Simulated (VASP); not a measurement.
The system is InTe.

```xyz
8
Lattice="-4.3088 4.3088 3.6005 4.3088 -4.3088 3.6005 4.3088 4.3088 -3.6005" Properties=species:S:1:pos:R:3 pbc="T T T"
In    0.0000    0.0000    5.4008
In    0.0000    0.0000    1.8003
In    4.3088    0.0000    1.8003
In    0.0000    4.3088    1.8003
Te    1.5441    5.8529    0.0000
Te    2.7647    1.5441    0.0000
Te    1.5441    2.7647    3.6005
Te    2.7647   -1.5441    3.6005
```

The cell is a database's computed one.

* Program: VASP 6.6.1
* Task: relaxation of cell and atoms
* Functional: rev-vdW-DF2
* Potentials or basis: VASP PAW PBE potentials, release 64 (In_d, Te)
* Cutoff: 600 eV
* k mesh: 6 × 6 × 6
* Occupations: fermi-dirac, width 0.05 eV
* Spin: no spin polarisation

At the start: pressure -0.1 GPa; volume 33.42 Å³/atom.

**Question.** How do energy, volume and symmetry change on relaxing?

**Answer.** Over 9 steps the energy falls by 6.9 meV/atom and the volume is 32.11 Å³/atom (-3.9 %); space group I4/mcm (No. 140, to 0.05 Å).

Step by step:
```tsv
step	energy change (eV)	largest force (eV/Å)	pressure (GPa)	volume (Å³)
1	0.0000	0.2949	-0.11	267.39
2	-0.0163	0.2169	-0.24	266.52
3	-0.0421	0.0001	-0.57	263.90
4	-0.0528	0.0574	-0.03	258.81
5	-0.0531	0.0700	0.11	257.71
6	-0.0543	0.0442	0.10	257.09
7	-0.0549	0.0138	0.09	256.33
8	-0.0550	0.0069	-0.05	257.32
9	-0.0550	0.0015	0.01	256.92
```

Final structure:
```xyz
8
Lattice="-4.2266 4.2266 3.5955 4.2266 -4.2266 3.5955 4.2266 4.2266 -3.5955" Properties=species:S:1:pos:R:3 pbc="T T T"
In    0.0000    0.0000    5.3932
In    0.0000    0.0000    1.7977
In    4.2266    0.0000    1.7977
In    0.0000    4.2266    1.7977
Te    1.5726    5.7992    0.0000
Te    2.6540    1.5726    0.0000
Te    1.5726    2.6540    3.5955
Te    2.6540   -1.5726    3.5955
```

Caveat: the PAW data sets were made with another functional, which shifts forces and pressure a little.

The rev-vdW-DF2 cell relaxation behind this (8 atoms in its input) took 44 min on 4 MPI ranks of Intel Xeon Platinum 8559C (Emerald Rapids). Launch command: `mpirun -np 4 vasp_std > vasp.out`. The host was shared with other jobs.
